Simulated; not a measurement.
## A point defect in ZnS

Method: DFT PBE, scalar-relativistic, plane waves, PAW. Run with 420 eV cutoff, 2×2×2 k-mesh, Gaussian smearing of 0.01 eV, collinear spin.

Host crystal, relaxed:

```xyz
6
Lattice="1.9231 1.1103 9.4492 -1.9231 1.1103 9.4492 0.0000 -2.2206 9.4492" Properties=species:S:1:pos:R:3 pbc="T T T"
Zn    0.0000    0.0000   28.3467
Zn    0.0000    0.0000    6.3004
Zn    0.0000    0.0000   12.6014
S     0.0000    0.0000    2.3612
S     0.0000    0.0000   14.9634
S     0.0000    0.0000    8.6581
```

Supercell of 42 atoms, rows in host cell vectors: -3 1 2; -2 3 -1; -2 1 0. Atoms relax at the host's cell, keeping the symmetry that the supercell leaves at the site. The cell is small, so energies carry finite-size errors of tenths of an eV. The host's Kohn–Sham gap is 2.06 eV. Atoms are taken from and returned to the elements' standard states.

Starting moments were lost in some runs.

The defect is an interstitial at (0.700, 0.700, 0.725) of the host cell.

| charge | E_f at the valence band top (eV) | moment (μB) | largest move (Å) | atoms near the site |
| --- | --- | --- | --- | --- |
| 0 | 1.58 | 0.00 | 0.25 | 3 S at 2.63 Å, 3 Zn at 2.70 Å, 3 S at 2.84 Å |

(1) Which element is it? Judge by the nearest distance in charge 0 and covalent radii.
A. Se
B. Co
C. Cl
D. Si
E. Na

Results:

(1) E. The nearest neighbour is S at 2.63 Å, and the summed covalent radii with S are 2.07 Å for Cl, 2.31 Å for Co, 2.71 Å for Na, 2.25 Å for Se, 2.16 Å for Si, so Na fits best. Bonds can miss such sums by a tenth of an ångström or more.

Time and hardware: 5 of the runs behind this took 2.2 s to 3.7 min of wall time each (median 11 s), on 1 to 10 threads of Intel Xeon 6975P-C (Granite Rapids) or Intel Xeon Platinum 8259CL (Skylake/Cascade Lake), where recorded. For example: PBE single point (42 atoms), 11 s on 4 threads; PBE relaxation (43 atoms), 3.7 min on 4 threads. This isn't a like-for-like benchmark. Some machines were shared with other jobs. The program was a development build.
